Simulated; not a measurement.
TiNi: levels along high-symmetry lines

```xyz
4
Lattice="2.8840 0.0000 0.0000 0.0000 4.1100 0.0000 -0.6573 0.0000 4.6185" Properties=species:S:1:pos:R:3 pbc="T T T"
Ti    0.7843    3.0825    3.3853
Ti    1.4424    1.0275    1.2331
Ni   -0.0137    3.0825    0.7851
Ni    2.2404    1.0275    3.8333
```

Atoms are numbered in the order listed.

The cell is COD entry 1523323, as deposited and not checked against the literature; nothing was relaxed.

Computed with DFT, PBE, all-electron LAPW, scalar-relativistic.

The runs use a Γ-centred 13×9×8 k mesh, Fermi–Dirac smearing of 0.05 eV, basis error target 1 meV/atom, spin-polarised from start moments Ni3 1.5, Ni4 1.5 μB (the moments died away, and the run ended non-magnetic).

Points in fractions of the reciprocal vectors of this cell: Γ (0, 0, 0), Z (0, 0.5, 0), D (0, 0.5, 0.5), B (0, 0, 0.5), A (-0.5, 0, 0.5), E (-0.5, 0.5, 0.5), C2 (-0.5, 0.5, 0). The path joins them by straight lines in the order Γ–Z–D–B–Γ–A–E–Z–C2; legs that retrace an earlier one aren't tabulated. Energies are in eV from the Fermi level.

(1) Is there a gap?

(2) List the levels between -5 and 2 eV at the symmetry points.

Results:

(1) none: bands cross the Fermi level, a metal.

(2) 
Γ: -4.22, -3.89, -3.77, -3.74, -2.63, -2.32, -2.24, -1.92, -1.74, -1.55, -1.24, -0.23, 0.28, 0.32, 0.33, 1.20
Z: -3.62 (×2), -2.92 (×2), -2.27 (×2), -1.91 (×2), -1.67 (×2), -0.74 (×2), 0.53 (×2), 1.08 (×2), 1.57 (×2)
D: -4.60 (×2), -3.63 (×2), -2.86 (×2), -2.55 (×2), -2.23 (×2), -1.66 (×2), -1.18 (×2), 0.02 (×2), 1.14 (×2), 1.48 (×2)
B: -3.72, -3.53, -3.31, -2.77, -2.61, -2.21 (×2), -1.94, -1.76, -1.65, -0.55, 0.20, 0.25, 0.34, 0.60, 1.16
A: -4.21, -3.60, -3.39, -3.35, -3.16, -2.73, -2.69, -2.52, -2.06, -1.82, -1.56, -1.07, -0.90, -0.61, -0.42, 0.77, 1.23, 1.45, 1.84, 2.00
E: -4.30 (×2), -3.81 (×2), -2.76 (×2), -2.64 (×2), -1.46 (×2), -0.73 (×2), 0.15 (×2), 0.72 (×2), 0.79 (×2)
C2: -3.86 (×2), -3.48 (×2), -2.65 (×2), -2.50 (×2), -2.14 (×2), -0.98 (×2), -0.66 (×2), -0.19 (×2), 0.95 (×2)

Run time: the run behind this (4 atoms in its input) needed 9.6 min of wall time on one thread of Arm Neoverse V2, with a peak memory of 2.7 GiB. Launch command: `dft run input.yaml --threads 1 --pin off --max-ram 6144MiB --backend cpu --events-out ev --progress --plain --runs-dir out`. The host was shared, so the time is rough. The program was a development build.
